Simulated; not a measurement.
Crystal: Si2W.

```
W Si
1.0
    -1.60690    1.60690    3.91495
     1.60690   -1.60690    3.91495
     1.60690    1.60690   -3.91495
W Si
1 2
Direct
  0.00000 0.00000 0.00000
  0.66530 0.66530 0.00000
  0.33470 0.33470 0.00000
```

Base run:

| Property | Result |
| --- | --- |
| Program | unnamed code |
| Functional | LDA |
| Potentials or basis | all-electron LAPW, scalar-relativistic |
| Cutoff | 218 eV |
| Density cutoff | 873 eV |
| Basis error allowed | 0.002 eV/atom |
| k mesh | 12 × 12 × 12 |
| Occupations | fermi-dirac, width 0.05 eV |
| Spin | no spin polarisation |

Its results: pressure -5.8 GPa; largest force 0.054 eV/Å.

Task: The run is repeated on the same cell with these changes: functional from LDA to r2SCAN. What comes out?

Result: Pressure -1.3 GPa; largest force 0.024 eV/Å.

Not every run made on this cell is shown here.

Wall time of the runs with 3 atoms in the input: LDA band structure, 37 s; r2SCAN band structure, 44 s. They ran on 2 threads of Arm Neoverse V1. This isn't a like-for-like benchmark. The hosts were shared, and the program was a development build.
